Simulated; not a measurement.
SnSb: energy less free atoms and pressure against volume scale

Results calculated with an electronic-structure code, not measured. Periodic Kohn-Sham DFT of a crystal at fixed atoms, scaled to volume_scale times the given cell; pressure positive in compression, energy less spherical unpolarised free atoms, largest_vzz the field gradient of largest size among the nuclei.

The cell before it is scaled or strained (space group R-3m, No. 166):
```
cell vectors (Å)
   2.1534     1.2433     3.5737
  -2.1534     1.2433     3.5737
   0.0000    -2.4865     3.5737
atoms (fractions of the cell vectors)
Sn  0.00000  0.00000  0.00000
Sb  0.50000  0.50000  0.50000
```

Settings of every row: method all-electron LAPW; functional LDA; relativity scalar; k mesh 12x12x12; filling fermi-dirac; smearing width 0.05 eV; basis error target 0.5 meV/atom; nucleus gaussian.

Atom start moment: 0 on all atoms.

Limits: no spin-orbit coupling on heavy atoms.

| row | volume scale | V (Å³/atom) | energy less free atoms (eV/atom) | pressure (GPa) |
| --- | --- | --- | --- | --- |
| 1 | 0.94 | 26.981 | -4.6688 | 1.352 |
| 2 | 0.96 | 27.555 | ? | ? |
| 3 | 0.98 | 28.129 | -4.6686 | -1.274 |
| 4 | 0.99 | 28.416 | -4.6659 | -1.836 |
| 5 | 1 | 28.704 | -4.6621 | -2.364 |
| 6 | 1.01 | 28.99 | -4.6574 | -2.86 |
| 7 | 1.02 | 29.277 | -4.6519 | -3.325 |
| 8 | 1.04 | 29.851 | -4.6384 | -4.173 |
| 9 | 1.06 | 30.425 | -4.6221 | -4.919 |

Question: what energy less free atoms and pressure should row 2 give?

Worked fit of energy less free atoms. Take u = (V_r/V)^(2/3) − 1 with V_r = 28.847 Å³ an atom, which is twice the finite (Eulerian) strain; such expansions in the strain, on which the Birch-Murnaghan equation of state is built, carry the rest volume and the bulk modulus. The shown rows have u = 0.04559, 0.01695, 0.01009, 0.00332, -0.00329, -0.00982, -0.02255, -0.03488. Least squares give energy less free atoms = −4.65988 − 0.6999 × u + 11.046 × u² eV/atom; a straight line predicts inner rows, each left out in turn, worse (root mean square 0.0057 against 7.4e-05 eV/atom). The rows lie off it by 0.0000, 0.0000, -0.0001, 0.0000, 0.0001, 0.0000, 0.0001, -0.0001. Its lowest point lies at u = 0.0317, or V = 27.53 Å³ an atom, and the curvature there gives the bulk modulus at fixed shape and fractions, B = (4/9)(1 + u)² E″(u)/V = 60.8 GPa. Letting shape and atoms relax would as a rule lower it, by much in layered, chain or molecular crystals. The withheld row has u = 0.03102, so the fit gives −4.65988 − 0.6999 × (0.03102) + 11.046 × (0.03102)² = -4.6710 eV/atom.

The calculation gave -4.671 eV/atom. The fit meets it to the printed digit.

Worked fit of pressure. Take u = (V_r/V)^(2/3) − 1 with V_r = 28.847 Å³ an atom, which is twice the finite (Eulerian) strain; such expansions in the strain, on which the Birch-Murnaghan equation of state is built, carry the rest volume and the bulk modulus. The shown rows have u = 0.04559, 0.01695, 0.01009, 0.00332, -0.00329, -0.00982, -0.02255, -0.03488. Least squares give pressure = −2.6161 + 74.732 × u + 258.43 × u² + 252 × u³ GPa; a parabola predicts inner rows, each left out in turn, worse (root mean square 0.0039 against 0.00084 GPa). The rows lie off it by 0.000, 0.000, -0.001, 0.001, -0.001, 0.000, 0.000, 0.000. The pressure vanishes at u = 0.0315, or V = 27.54 Å³ an atom, and there the bulk modulus at fixed shape and fractions is B = −V dP/dV = (2/3)(1 + u) dP/du = 63.1 GPa. Letting shape and atoms relax would as a rule lower it, by much in layered, chain or molecular crystals. The withheld row has u = 0.03102, so the fit gives −2.6161 + 74.732 × (0.03102) + 258.43 × (0.03102)² + 252 × (0.03102)³ = -0.042 GPa.

The calculation gave -0.041 GPa. The fit lies 0.001 GPa (2.4 % of the value, 0.016 % of the column's range) below it, one unit of the last digit.

Time and hardware: 9 timed runs behind this (inputs of 2 atoms) needed 56 to 72 s of wall time each (median 61 s), on one thread of Arm Neoverse V1 or Arm Neoverse V2. Launch command: `dft run input.yaml --threads 1 --pin off --max-ram 3072MiB --backend cpu --events-out ev --progress --plain --runs-dir out`. The hosts were shared, and the program was a development build.
